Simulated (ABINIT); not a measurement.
The system is SiC (Moissanite 3C).

```xyz
2
Lattice="0.0000 2.1790 2.1790 2.1790 0.0000 2.1790 2.1790 2.1790 0.0000" Properties=species:S:1:pos:R:3 pbc="T T T"
Si    0.0000    0.0000    0.0000
C     3.2685    3.2685    3.2685
```

Base run:

| Property | Result |
| --- | --- |
| Program | ABINIT 10.8.3 (patched build) |
| Functional | PBE |
| Potentials or basis | JTH PAW PBE v2.0 |
| Cutoff | 517 eV |
| k mesh | 10 × 10 × 10 |
| Occupations | fermi-dirac, width 0.05 eV |
| Spin | no spin polarisation |

Its results: band gap on the k mesh 1.36 eV, indirect (least direct gap 4.57 eV).

Problem. The run is repeated on the same cell with these changes: functional from PBE to rSCAN; cutoff from 517 eV to 653 eV; fine-grid cutoff from 1034.03 eV to 1251.72 eV. What comes out?

Solution. Band gap on the k mesh 1.70 eV, indirect (least direct gap 5.04 eV).

Not every run made on this cell is shown here.

Wall time of the runs with 2 atoms in the input: PBE single point, 9.1 s on one thread of Arm Neoverse V1; rSCAN band structure, 3 min on one thread of Arm Neoverse V2. Each time covers all that its run computed. The hosts were shared with other jobs.
